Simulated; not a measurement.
# InRhO₃ — 17O NMR of the central transition

Cell: a computed structure from the Materials Project (it need not be an observed phase).

```yaml
crystal:
  lattice:
    - [5.49880, 0.00000, 0.00000]
    - [0.00000, 7.86630, 0.00000]
    - [0.00000, 0.00000, 5.34065]
  atoms:
    - { symbol: In, position: [0.56225, 0.25000, 0.52486] }
    - { symbol: In, position: [0.06225, 0.25000, 0.97514] }
    - { symbol: In, position: [0.43774, 0.75000, 0.47514] }
    - { symbol: In, position: [0.93775, 0.75000, 0.02486] }
    - { symbol: Rh, position: [0.50000, 0.00000, 0.00000] }
    - { symbol: Rh, position: [0.00000, 0.50000, 0.50000] }
    - { symbol: Rh, position: [0.50000, 0.50000, 0.00000] }
    - { symbol: Rh, position: [0.00000, 0.00000, 0.50000] }
    - { symbol: O, position: [0.93008, 0.25000, 0.36377] }
    - { symbol: O, position: [0.43008, 0.25000, 0.13623] }
    - { symbol: O, position: [0.06992, 0.75000, 0.63623] }
    - { symbol: O, position: [0.56992, 0.75000, 0.86377] }
    - { symbol: O, position: [0.80024, 0.07834, 0.80303] }
    - { symbol: O, position: [0.30024, 0.42166, 0.69697] }
    - { symbol: O, position: [0.19976, 0.57834, 0.19697] }
    - { symbol: O, position: [0.69976, 0.92166, 0.30303] }
    - { symbol: O, position: [0.19976, 0.92166, 0.19697] }
    - { symbol: O, position: [0.69976, 0.57834, 0.30303] }
    - { symbol: O, position: [0.80024, 0.42166, 0.80303] }
    - { symbol: O, position: [0.30024, 0.07834, 0.69697] }
```

Sites (sets of like atoms) are named by element and the number of their first atom in this list.

All values are calculated (DFT, PBE, plane waves and PAW, scalar-relativistic, 420 eV cutoff, Γ-centred 4×3×4 k-points, Fermi–Dirac smearing 0.02 eV), not measured.

17O has I = 5/2 and Q = -25.58 mb (Pyykkö 2018); at 28.2 T its Larmor frequency is ν₀ = 162.8 MHz. Only the quadrupole interaction is simulated: positions count from each site's isotropic chemical shift, and J coupling is left out, as are shift anisotropy and dipolar coupling, which fast spinning averages.

(1) Simulate the second-order pattern (fast magic-angle spinning, Gaussian broadening 0.05 kHz) of site O13 (2 Rh at 2.05 Å, 2 In at 2.18–2.40 Å; also 1 In at 2.94 Å).

## Answers

(1) The calculation gives C_Q = -4.46 MHz and η = 0.96, so ν_Q = 0.669 MHz and the centre of gravity lies at -5.89 ppm (-0.959 kHz).

```csv
offset (kHz),height
-2.238,0
-2.177,0
-2.117,4
-2.056,13
-1.995,14
-1.934,15
-1.873,15
-1.812,16
-1.751,17
-1.690,17
-1.629,18
-1.568,19
-1.507,20
-1.447,21
-1.386,22
-1.325,24
-1.264,26
-1.203,42
-1.142,66
-1.081,85
-1.020,100
-0.959,74
-0.898,58
-0.837,49
-0.776,44
-0.716,40
-0.655,37
-0.594,34
-0.533,32
-0.472,30
-0.411,29
-0.350,27
-0.289,26
-0.228,25
-0.167,24
-0.106,23
-0.046,21
0.015,6
0.076,0
0.137,0
```

Without spin–orbit coupling (the program notes it for In and Rh) the gradients can shift by some per cent, and by up to a factor of two, as the program warns. With a gap of 0.3 eV on this mesh, the gradients can still move by some per cent as the k-mesh gets denser.

The run took 46 s of wall time (46 s of CPU time) and 0.75 GiB at its peak, on 1 thread of Arm Neoverse V2 (aarch64; 8 cores open to the job, memory cap 2.5 GiB, no GPU), a shared host with a load of 0.7 a core.
